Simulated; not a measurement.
Relax this structure to zero stress and force, keeping its symmetry:

Space group Pm-3m (No. 221). a = 3.703 Å, b = 3.703 Å, c = 3.703 Å, α = 90.00°, β = 90.00°, γ = 90.00°
```csv
atom,site,symmetry,x,y,z
Cu,3c,4/mm.m,0.0000,0.5000,0.5000
As,1a,m-3m,0.0000,0.0000,0.0000
```

Level of theory: DFT PBE, scalar-relativistic, plane waves, PAW.

Cutoff 420 eV; k points 12×12×12 on the computed 4-atom cell (Γ-centred); Gaussian smearing, width 0.10 eV; no spin polarisation.

What does it relax to?

The volume increases by 0.54 Å³/atom to 13.24 Å³/atom, and the energy falls by 9.1 meV/atom. Final structure:
```
Cu As
1.0
     3.75498    0.00000    0.00000
     0.00000    3.75498    0.00000
     0.00000    0.00000    3.75498
Cu As
3 1
Direct
  0.00000 0.50000 0.50000
  0.50000 0.00000 0.50000
  0.50000 0.50000 0.00000
  0.00000 0.00000 0.00000
```

Course of the relaxation (steps run on the plane waves of an earlier cell, and the basis is chosen afresh near the end, so energy and pressure can step there; trial steps that raised the energy were taken back; energies are free energies):

```tsv
step	E − E_final (meV/atom)	P (GPa)	V (Å³/atom)
1	9.1	5.58	12.69
2	1.3	1.89	13.04
3	0.3	0.12	13.22
4	0.3	0.00	13.24
5	0.0	-0.03	13.24
```

Run time: the PBE cell relaxation behind this (4 atoms in its input) took 61 s on one thread (processor not recorded). Launch command: `dft run input.yaml --threads 1 --pin off --max-ram 2560MiB --backend cpu --events-out ev --progress --plain --runs-dir out`. The program was a development build.
